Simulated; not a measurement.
HgPd under pressure: fit and missing row

HgPd, P4/mmm, a = 3.070 Å, c = 3.817 Å. The structure is a COD entry; whether it is the stable form wasn't checked. The program: PBE, PAW, 420 eV, Γ-centred 14×14×12 mesh on 2 atoms, Gaussian smearing 0.10 eV; no spin polarisation. Cell and atoms are relaxed at each pressure, and no other structure is tried, so the rows at high pressure may lie past a change of phase.

```tsv
V (Å³/atom)	P (GPa)
?	60.02
15.301	29.94
16.319	14.98
16.973	7.99
17.564	2.99
17.992	0.00
18.509	-3.01
```

Take V0 = 17.992 Å³/atom, fit the third-order Birch–Murnaghan form to the other rows, and predict the missing volume.

With the Eulerian strain f = ½[(V0/V)^(2/3) − 1] and y = P/[3f(1 + 2f)^(5/2)], the form is the line y = B0 + 1.5 B0 (B0′ − 4) f. Rows (f, y): 0.05703, 133.6; 0.03361, 126.3; 0.01982, 121.9; 0.00809, 118.4; -0.00935, 112.5. Means f = 0.02184, y = 122.54; Σ(Δf)² = 0.002543, ΣΔfΔy = 0.8048; the slope is their ratio. y = 115.6 + 316.5 f GPa, so B0 = 115.6 GPa and B0′ = 4 + 2 × (316.5)/(3 × 115.6) = 5.83. P = 60.02 GPa is met at f = 0.09113 (y = 144.44), so V = V0 (1 + 2f)^(−3/2) = 13.996 Å³/atom. The run gave 13.985 Å³/atom, so the fit is 0.011 Å³/atom too high, 0.24 % of the span of the series, against an rms of 0.0007 Å³/atom on the fitted rows. The row lies outside the fitted range. The points of y bend away from a line: a fourth-order term fitted to them gives P = 60.06 GPa at this row's volume (the line 60.35, the run 60.02).

Spin–orbit coupling is left out, which can shift energies with elements as heavy as these.

Time and hardware: 7 of the runs behind this (inputs of 2 atoms) took 20 to 47 s of wall time each (median 32 s), on one thread (processor not recorded). Of these: PBE cell relaxation, 47 s. The program was a development build.
